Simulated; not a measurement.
Wanted: the native input for a run.

| Item | Value |
| --- | --- |
| Task | relaxation of cell and atoms |
| Functional | LDA |
| Potentials or basis | built-in PAW |
| Cutoff | 420 eV (not typed: the program's choice for these potentials) |
| k mesh | 8 × 8 × 8 |
| Occupations | fermi-dirac, width 0.05 eV |
| Spin | no spin polarisation |

Crystal: InTe.

```xyz
2
Lattice="0.0000 3.0800 3.0800 3.0800 0.0000 3.0800 3.0800 3.0800 0.0000" Properties=species:S:1:pos:R:3 pbc="T T T"
Te    3.0800    3.0800    3.0800
In    0.0000    0.0000    0.0000
```

These files were run (other wordings do the same):

input.yaml

```yaml
crystal:
  lattice:
    - [0.0, 3.08, 3.08]
    - [3.08, 0.0, 3.08]
    - [3.08, 3.08, 0.0]
  atoms:
    - { symbol: Te, position: [0.5, 0.5, 0.5] }
    - { symbol: In, position: [0.0, 0.0, 0.0] }
hamiltonian:
  xc: lda
  pseudopotentials: { kind: paw }
kpoints:
  mp_grid: { grid: [8, 8, 8] }
scf:
  occupations: { method: fermi_dirac, width: 0.05 }
output:
  forces: true
  stress: true
relax:
  f_tol: 0.01
  max_steps: 40
  cell: { stress_tol: 0.05 }
```

Potentials or basis: built-in PAW.

Command:

```console
$ dft run input.yaml --threads 2 --pin off --max-ram 5632MiB --backend cpu --events-out ev --progress --plain --runs-dir out
```

Results of the run:

The relaxed volume is 28.46 Å³/atom and the relaxed cell is a = 4.318 Å, b = 4.318 Å, c = 4.318 Å, α = 60.00°, β = 60.00°, γ = 60.00°. The space group after relaxing (to 0.05 Å) is Fm-3m (No. 225). The energy gained by relaxing is 3.3 meV/atom and the ionic steps are 4. The pressure after relaxing is 0.0 GPa.

Caveat: the plane-wave basis is chosen anew once the cell has moved, so the energies of steps on either side of that aren't comparable; the PAW data sets come from PBE, with cores solved anew for the run's functional, which leaves a small shift of forces and pressure.

Run time: 3.2 s on 2 threads of Arm Neoverse V1, with other jobs on the host, peak memory 0.34 GiB.
